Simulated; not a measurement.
# InGaP$_{2}$ (R3m), work and stress of cleavage

Computed with DFT PBEsol, scalar-relativistic, plane waves, PAW. Settings: plane waves to 420 eV, k-mesh 8×8×2 (Γ-centred), Gaussian smearing 0.05 eV. No spin polarisation. Energies are free energies at this smearing, counted from the undisturbed cell; pressure is positive in compression.

Zero of the scan (relaxed at this level; it needn't be the usual structure):

```yaml
crystal:
  lattice:
    - [-1.99950, -3.46324, 0.00000]
    - [1.99950, -3.46324, 0.00000]
    - [0.00000, 0.00000, 19.68561]
  atoms:
    - { symbol: In, position: [0.00000, 0.00000, 0.26876] }
    - { symbol: In, position: [0.33333, 0.33333, 0.60210] }
    - { symbol: In, position: [0.66667, 0.66667, 0.93543] }
    - { symbol: Ga, position: [0.00000, 0.00000, 0.76811] }
    - { symbol: Ga, position: [0.33333, 0.33333, 0.10145] }
    - { symbol: Ga, position: [0.66667, 0.66667, 0.43478] }
    - { symbol: P, position: [0.00000, 0.00000, 0.88741] }
    - { symbol: P, position: [0.33333, 0.33333, 0.22075] }
    - { symbol: P, position: [0.66667, 0.66667, 0.55408] }
    - { symbol: P, position: [0.00000, 0.00000, 0.39791] }
    - { symbol: P, position: [0.33333, 0.33333, 0.73124] }
    - { symbol: P, position: [0.66667, 0.66667, 0.06458] }
```

The cut lies on the cell's a–b face, a (0 0 -1) plane (indices in the standard cell, whose axes needn't be the Cartesian ones shown) of area 13.85 Å², between layers 2.54 Å apart. Vector c is lengthened by d along the normal with the atoms' Cartesian places fixed: one unrelaxed cut a cell. The traction is positive where the two halves pull on each other.

```csv
d (Å),energy (J/m²),traction (GPa)
-0.30,0.54,-43.7
-0.15,0.11,-16.1
0.00,0.00,0.0
0.25,0.19,12.7
0.50,0.56,16.4
0.75,0.98,16.4
1.00,1.37,14.6
1.50,1.99,10.2
2.00,2.40,6.3
3.00,2.77,1.7
4.50,2.87,0.2
6.00,2.88,0.1
```

**Question.** What are the work of separation and the cleavage stress, and do they fit the universal binding curve?

**Answer.** The energy levels off near W ≈ 2.88 J/m² (the traction is down to 0.1 GPa), the energy of the two unrelaxed faces, 1.44 J/m² each on average. The largest sampled traction is 16.4 GPa at d = 0.50 Å, and a parabola through it and its two neighbours peaks at σ_max ≈ 16.9 GPa, d ≈ 0.62 Å. The curve E = W[1 − (1 + d/ℓ)exp(−d/ℓ)] peaks in traction at d = ℓ with σ_max = W/(eℓ); with 1 J/m² per Å = 10 GPa this W and σ_max give ℓ = 0.63 Å. A parabola through that curve at the same three d peaks at 0.63 Å, against 0.62 Å here, a fair fit. The cut parts unlike faces (In and P); in an ionic crystal that makes them polar, and the energy then depends on the thickness of the slab. The opened faces are metallic here, and spin polarisation, left out, could lower W. Real crystals break at far lower stress, because cracks concentrate it, and on the plane of lowest W, which needn't be this one.

The cut is rigid; relaxing the faces lowers these energies and usually the stresses.

The gap closes along the scan, which can put kinks into the curve.

Cost: 12 runs of about 11 core-minutes in all, on Arm Neoverse V1 (shared hosts).